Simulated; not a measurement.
This is a single-point calculation with a PAW code on Si3N4 (I-43d) from a database of computed structures; the level of theory is PBE0. The geometry is the r2SCAN minimum.

```yaml
crystal:
  lattice:
    - [-3.2213760741, 3.2213760741, 3.2213760741]
    - [3.2213760741, -3.2213760741, 3.2213760741]
    - [3.2213760741, 3.2213760741, -3.2213760741]
  atoms:
    - { symbol: Si, position: [0.375, 0.25, 0.625] }
    - { symbol: Si, position: [0.625, 0.375, 0.25] }
    - { symbol: Si, position: [0.875, 0.125, 0.75] }
    - { symbol: Si, position: [0.25, 0.625, 0.375] }
    - { symbol: Si, position: [0.75, 0.875, 0.125] }
    - { symbol: Si, position: [0.125, 0.75, 0.875] }
    - { symbol: "N", position: [0.5, 0.0, 0.0625071014] }
    - { symbol: "N", position: [0.5625071014, 0.5, 0.0] }
    - { symbol: "N", position: [0.9374928986, 0.9374928986, 0.9374928986] }
    - { symbol: "N", position: [0.0, 0.5625071014, 0.5] }
    - { symbol: "N", position: [0.4374928986, 0.4374928986, 0.4374928986] }
    - { symbol: "N", position: [0.0, 0.0625071014, 0.5] }
    - { symbol: "N", position: [0.5, 0.0, 0.5625071014] }
    - { symbol: "N", position: [0.0625071014, 0.5, 0.0] }
kpoints:
  mp_grid: { grid: [4, 4, 4] }
  band_path:
    path:
      - [0.0, 0.0, 0.0]
      - [0.5, -0.5, 0.5]
      - [0.0, 0.0, 0.5]
      - [0.25, 0.25, 0.25]
      - [-0.005208, 0.333333, 0.333333]
      - [0.145833, 0.145833, -0.145833]
      - [0.0, 0.0, 0.2]
    npoints: 1
hamiltonian:
  xc: pbe0
scf:
  occupations: { method: fixed }
  n_extra_bands: 7
output:
  forces: true
  stress: true
  eigenvalues: true
  write_density: true
  write_potential: true
  elf: true
  volumetric_format: npy
```

In the abridged output below, numbers in square brackets stand for lines, or ends of lines, that were taken out.
```
scf.n_extra_bands = 7 over 32 filled bands (N_el = 64.0): the run solves 39 bands
Pseudopotential: Si, paw, valence charge 4, recommended cutoff 420 eV (normal)
Pseudopotential: N, paw, valence charge 5, recommended cutoff 420 eV (normal)
Functional definition: PBE0
Crystal: 14 atoms, lattice volume = 133.716 Å³
Basis set: ecut = 420 eV, 2587 PW (Γ)
Symmetry: 24 space group operations
Space group: I-43d (ITA 220)
k-points: 8 of 64 (time reversal used)
[warm-up without exact exchange]
SCF 1 stopped early in 2 iterations: F = -6900.358852 eV  dr2 = 5.58e-4
[exact exchange on]
Exchange kernel: α = 0.2500, full range, Wigner–Seitz truncation, v(0) = 14506.8336 eV·Å³, q-mesh 4×4×4
SCF 2 stopped early in 6 iterations: F = -6905.304318 eV  dr2 = 7.37e-6
hybrid outer 1: dexx = +3.489e-2 eV, tail = 5.57e-5 eV
SCF 3 converged in 5 iterations: F = -6905.304224 eV  dr2 = 2.20e-9
hybrid outer 2: dexx = +1.091e-6 eV, tail = 1.63e-8 eV, Δε = 2.45e-3 eV, ΔF = 8.99e-4 eV/Å
hybrid SCF converged: 2 outer / 11 inner (+2 warm-up)
Free energy (F): -6905.304224 eV
[1]
--- Per-component energies (eV) ---
  E_band       = 27.394778
  E_kinetic    = 1357.597282
  E_local      = -1735.694287
  E_nonlocal   = 498.778649
  E_hartree    = 558.725662
  E_xc         = -641.421610
  E_vxc        = -708.516274
  E_exx        = -175.978075
  E_paw        = -4115.264580
  E_vpaw       = -150.266358
  E_ewald      = -2651.536892
  E_core_change = -0.511204
--- Forces (eV/Å), atoms counted from 1 ---
  atom   1  Si      0.00000      0.00000      0.00000
  atom   2  Si      0.00000      0.00000      0.00000
  atom   3  Si      0.00000      0.00000      0.00000
  atom   4  Si      0.00000      0.00000      0.00000
  atom   5  Si      0.00000      0.00000      0.00000
  atom   6  Si      0.00000      0.00000      0.00000
  atom   7  N     -0.00224    -0.00224      0.00224
  atom   8  N       0.00224    -0.00224    -0.00224
  atom   9  N       0.00224      0.00224      0.00224
  atom  10  N     -0.00224      0.00224    -0.00224
  atom  11  N       0.00224      0.00224      0.00224
  atom  12  N     -0.00224      0.00224    -0.00224
  atom  13  N     -0.00224    -0.00224      0.00224
  atom  14  N       0.00224    -0.00224    -0.00224
--- Stress (GPa, compression-positive) ---
       -1.180292       0.000000       0.000000
        0.000000      -1.180292       0.000000
        0.000000       0.000000      -1.180292
  P = ⅓ Tr σ = -1.1803 GPa (-11.803 kbar)
--- Band table (eV; the first three rows and the last of 8) ---
[2]
```

The rows of the band table are 0: (0, 0, 0) = Γ, 1: (0, 0, 1/4), 2: (0, 0, -1/2) = N, 7: (-1/2, -1/2, -1/2) = H.

Task: Give the withheld lines. They hold the Fermi energy and the band table.

Result:
```
[1]
Fermi energy:    8.174365 eV
[2]
  k-point 0: bands = […, 6.1342, 6.1342, 8.0312, 8.0312, 8.0312, 8.1004, 15.0247, 15.0247, 15.1997, 15.1997, …]
  k-point 1: bands = […, 6.0567, 6.2685, 7.2211, 7.5919, 8.1008, 8.1015, 14.6323, 14.7550, 15.6787, 16.1012, …]
  k-point 2: bands = […, 6.0392, 6.0392, 6.8274, 6.8274, 8.1744, 8.1744, 15.4134, 15.4134, 16.5949, 16.5949, …]
  k-point 7: bands = […, 6.1132, 6.1132, 6.1132, 6.1132, 6.8624, 6.8624, 15.8869, 15.8869, 15.8869, 15.8869, …]
```
The trailing digits, and the zero of the energies, depend on the potentials and thresholds.

PBE0 gives an indirect gap of 6.28 eV, from P–H (0.34 of the way from P) to Γ–H (0.50 of the way from Γ); the least direct gap is 6.48 eV at N–Γ (0.60 of the way from N). Edges are sought over the mesh and the listed points. At this geometry PBE0 finds -1.2 GPa, compression counted positive: its own equilibrium volume is smaller. The stress of a hybrid is loosely converged here.

Task: It ran on 1 × NVIDIA H100 80GB HBM3 with 2 threads of AMD EPYC 7R13 Processor (Zen 3) (shared host), load about 3.2 per core. About how long did it take, and what peak of host memory did it reach?

Result: About 45 s, with a peak of 2.3 GiB.

No spin polarisation and no zero-point or thermal motion.

The meshes of the hybrids are coarse, so their gaps aren't converged to the digits shown.
